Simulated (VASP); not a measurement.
The system is PtS.

```
Pt S
1.0
     3.49446    0.00000    0.00000
     0.00000    3.49446    0.00000
     0.00000    0.00000    6.11629
Pt S
2 2
Direct
  0.50000 0.00000 0.50000
  0.00000 0.50000 0.00000
  0.00000 0.00000 0.75000
  0.00000 0.00000 0.25000
```

The cell comes from a database or a generator and needn't be the stable form of this composition.

```yaml
Program: VASP 6.6.1
Task: relaxation of cell and atoms
Functional: PBEsol
Potentials_or_basis: VASP PAW PBE potentials, release 64 (Pt, S)
Cutoff: 300 eV
k_mesh: 10 × 10 × 6
Occupations: gaussian, width 0.02 eV
Spin: no spin polarisation
```

At the start: pressure -3.7 GPa; volume 18.67 Å³/atom.

Task: How do energy, volume and symmetry change on relaxing?

Result: Over 6 steps the energy falls by 5.2 meV/atom and the volume is 18.23 Å³/atom (-2.4 %); space group P4_2/mmc (No. 131, to 0.05 Å).

Step by step:
| step | energy change (eV) | largest force (eV/Å) | pressure (GPa) | volume (Å³) |
| --- | --- | --- | --- | --- |
| 1 | 0.0000 | 0.0000 | -3.66 | 74.69 |
| 2 | 0.0442 | 0.0000 | 7.31 | 70.17 |
| 3 | -0.0205 | 0.0000 | -0.07 | 73.01 |
| 4 | -0.0205 | 0.0000 | 0.00 | 72.98 |
| 5 | -0.0206 | 0.0000 | 0.02 | 72.94 |
| 6 | -0.0207 | 0.0000 | 0.03 | 72.90 |

Final structure:
```
Pt S
1.0
     3.46592    0.00000    0.00000
     0.00000    3.46592    0.00000
     0.00000    0.00000    6.06868
Pt S
2 2
Direct
  0.50000 0.00000 0.50000
  0.00000 0.50000 0.00000
  0.00000 0.00000 0.75000
  0.00000 0.00000 0.25000
```

Caveat: the cutoff is under 1.25 times the usual one of these potentials, so pressure, stress and relaxed cells hold a basis-set (Pulay) error; the PAW data sets were made with another functional, which shifts forces and pressure a little.

Timing: the PBEsol cell relaxation behind this (4 atoms in its input) needed 1.8 min of wall time on one MPI rank of Intel Xeon Platinum 8488C (Sapphire Rapids). Command: `mpirun -np 1 vasp_std > vasp.out`. The host was shared with other jobs.
